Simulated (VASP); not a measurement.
A run of VASP 6.6.1 is set up as follows.

INCAR

```
SYSTEM = Mg3Sb2
ALGO     = Normal         ! electronic algorithm
EDIFF    = 1E-6           ! SCF threshold, eV
EDIFFG   = -0.02          ! ionic threshold
ENCUT    = 600            ! plane-wave cutoff, eV
GGA      = PS             ! functional
IBRION   = 2              ! ionic algorithm
ISIF     = 3              ! what is computed and relaxed
ISMEAR   = -1             ! smearing method
IVDW     = 13             ! dispersion correction
LASPH    = .TRUE.         ! aspherical terms in the spheres
LCHARG   = .FALSE.        ! write CHGCAR
LREAL    = .FALSE.        ! projectors in reciprocal space
LWAVE    = .FALSE.        ! write WAVECAR
NELM     = 100            ! most SCF steps
NSW      = 60             ! ionic steps
PREC     = Accurate       ! precision mode
SIGMA    = 0.05           ! smearing width, eV
```

File KPOINTS:

```
k-points
0
G
  7 7 4
  0 0 0
```

Contents of POSCAR:

```
Mg3Sb2
1.0
    4.5820000000      0.0000000000      0.0000000000
   -2.2910000000      3.9681284001      0.0000000000
    0.0000000000      0.0000000000      7.2440000000
Sb Mg
2 3
Direct
    0.6666666667      0.3333333333      0.7650000000
    0.3333333333      0.6666666667      0.2350000000
    0.0000000000      0.0000000000      0.0000000000
    0.6666666667      0.3333333333      0.3700000000
    0.3333333333      0.6666666667      0.6300000000
```

Potentials or basis: VASP PAW PBE potentials, release 64 (Sb, Mg).

Run with:

```bash
$ cat potpaw_PBE.64/Sb/POTCAR potpaw_PBE.64/Mg/POTCAR > POTCAR
$ mpirun -np 1 vasp_std > vasp.out
```

Estimate the relaxed volume.

25.26 Å³/atom.

What does it give for the band gap on the k mesh?

0.18 eV, indirect (least direct gap 1.15 eV).

What does it give for the relaxed cell?

a = 4.525 Å, b = 4.525 Å, c = 7.121 Å, α = 90.00°, β = 90.00°, γ = 120.00°.

Final structure:
```
Sb Mg
1.0
     4.52517    0.00000    0.00000
    -2.26258    3.91891    0.00000
     0.00000    0.00000    7.12125
Sb Mg
2 3
Direct
  0.66667 0.33333 0.77727
  0.33333 0.66667 0.22273
  0.00000 0.00000 0.00000
  0.66667 0.33333 0.36750
  0.33333 0.66667 0.63250
```

Caveat: the PAW data sets were made with another functional, which shifts forces and pressure a little; spin-orbit coupling is left out, which moves the levels of the heavy elements; an odd mesh through Γ misses points on the zone boundary, where band edges often lie.

The PBEsol+D4 cell relaxation behind this (5 atoms in its input) took 2.8 min (wall time) on one MPI rank of Intel Xeon Platinum 8559C (Emerald Rapids). The host was shared with other jobs.
